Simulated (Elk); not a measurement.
Bonding profile in PrTl

```
Pr Tl
1.0
     3.91563    0.00000    0.00000
     0.00000    3.91563    0.00000
     0.00000    0.00000    3.91563
Pr Tl
1 1
Cartesian
  0.0000 0.0000 0.0000
  1.9578 1.9578 1.9578
```

Atom numbers follow the list: Pr1, Tl2.

The cell is the one relaxed in the Materials Project (mp-12599), not relaxed further here; entries there can be hypothetical.

Where the f shell is localised, expect the real compound to differ from this run without U.

Runs of this kind can end on a higher state of the open shell or of the magnetic order, so this needn't be the ground state of the method.

Spin–orbit coupling is left out, though it moves levels of the heavy atoms by tenths of an eV or more.

All numbers below come from Elk 11.2.3 with local patches, DFT, PBE, all-electron APW+lo, Dirac cores, scalar-relativistic bands.

Numerical set-up: a Γ-centred 9×9×9 k mesh, Fermi–Dirac smearing of 0.0816 eV, R·Kmax = 8 on the mean sphere radius, lmax = 10, spin-polarised from start moments Pr1 up, ending with a cell moment of 2.77 μB; no run of a second program bears this one out, and levels, gaps and moments can depend on Elk's basis and start.

The line runs from the nucleus of Tl2 to its nearest neighbour, Pr1 or a periodic image of it, 3.391 Å away.

Sphere radii: Pr 2.80, Tl 2.80 bohr.

The ELF can kink where the line crosses a sphere's surface.

Rows next to the minimum are withheld:

```json
{"x (Å)": "0.115", "density (e/Å³)": "1020", "ELF": "0.36", "spin density (μB/Å³)": "-0.00177"}
{"x (Å)": "0.287", "density (e/Å³)": "94.2", "ELF": "0.49", "spin density (μB/Å³)": "-0.000448"}
{"x (Å)": "0.460", "density (e/Å³)": "17.1", "ELF": "0.53", "spin density (μB/Å³)": "0.000913"}
{"x (Å)": "0.632", "density (e/Å³)": "6", "ELF": "0.63", "spin density (μB/Å³)": "-0.00161"}
{"x (Å)": "0.805", "density (e/Å³)": "2.09", "ELF": "0.46", "spin density (μB/Å³)": "-0.000512"}
{"x (Å)": "0.977", "density (e/Å³)": "0.848", "ELF": "0.35", "spin density (μB/Å³)": "0.00184"}
{"x (Å)": "1.150", "density (e/Å³)": "0.417", "ELF": "0.32", "spin density (μB/Å³)": "0.00382"}
{"x (Å)": "2.184", "density (e/Å³)": "0.36", "ELF": "0.44", "spin density (μB/Å³)": "0.0485"}
{"x (Å)": "2.356", "density (e/Å³)": "0.761", "ELF": "0.73", "spin density (μB/Å³)": "0.107"}
{"x (Å)": "2.529", "density (e/Å³)": "1.62", "ELF": "0.79", "spin density (μB/Å³)": "0.26"}
{"x (Å)": "2.701", "density (e/Å³)": "3.33", "ELF": "0.57", "spin density (μB/Å³)": "0.678"}
{"x (Å)": "2.874", "density (e/Å³)": "9.49", "ELF": "0.46", "spin density (μB/Å³)": "1.89"}
{"x (Å)": "3.046", "density (e/Å³)": "48.9", "ELF": "0.81", "spin density (μB/Å³)": "5.26"}
{"x (Å)": "3.219", "density (e/Å³)": "247", "ELF": "0.45", "spin density (μB/Å³)": "7.67"}
```

**Question.** What are the place and value of the density minimum between the two nuclei?

**Answer.** 0.14 e/Å³, about 1.72 Å from Tl2, where the ELF is 0.15.

The Elk run behind this (2 atoms in its input) took 2.5 min on one thread (processor not recorded).
